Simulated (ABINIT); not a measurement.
Wanted: the native input for an ABINIT 10.8.3 (patched build) run.

```
Task                                            : single point
Functional                                      : PBE
Potentials or basis                             : JTH PAW PBE v2.0
Cutoff                                          : 544 eV
k mesh                                          : 5 × 5 × 5
Occupations                                     : fermi-dirac, width 0.05 eV
Spin                                            : no spin polarisation
Fine-grid cutoff                                : 1088.46 eV
Exchange and correlation inside the PAW spheres : full angular mesh (pawxcdev 0, this build's default; the released program takes 1)
```

The system is HgS.

```
Hg S
1.0
     0.00000    2.79076    2.79076
     2.79076    0.00000    2.79076
     2.79076    2.79076    0.00000
Hg S
1 1
Direct
  0.00000 0.00000 0.00000
  0.50000 0.50000 0.50000
```

Measurements of this composition are mostly on another form, of space group No. 152.

These files were run (other wordings do the same):

run.abi

```
# Pseudopotentials
pp_dirpath "./"
pseudos "Hg.GGA_PBE-JTH.xml, S.GGA_PBE-JTH.xml"

# Structure
acell 7.4582533622 7.4582533622 7.4582533622
rprim
     0.0000000000     0.7071067812     0.7071067812
     0.7071067812     0.0000000000     0.7071067812
     0.7071067812     0.7071067812     0.0000000000
ntypat 2
znucl 80 16
natom 2
typat 1 2
xred
     0.0000000000     0.0000000000     0.0000000000
     0.5000000000     0.5000000000     0.5000000000

# Plane-wave basis
ecut 20.0
pawecutdg 40.0

# k points
kptopt 1
ngkpt 5 5 5
nshiftk 1
shiftk 0.0 0.0 0.0

# Exchange and correlation
ixc 11

# Bands and occupations
nband 13
occopt 3
tsmear 0.00183747

# SCF cycle
nstep 100
tolvrs 1.0e-9

# Output
iomode 3
prtwf 0
prtden 0
prteig 0
prtebands 0
enunit 2
prtvol 2
```

Potentials or basis: JTH PAW PBE v2.0.

The run is started by

```bash
$ abinit run.abi > log 2>&1
```

Results of the run:

The pressure is -0.2 GPa and the band gap on the k mesh is none (metal or under the smearing width). The valence electrons inside the program's atomic spheres are Hg 9.87; S 3.49.

Caveat: the k mesh is coarse (spacing up to 0.39 Å⁻¹), so the values aren't converged.

Wall time 18 s on 1 thread of Arm Neoverse V1, with other jobs on the host, peak memory 0.11 GiB.
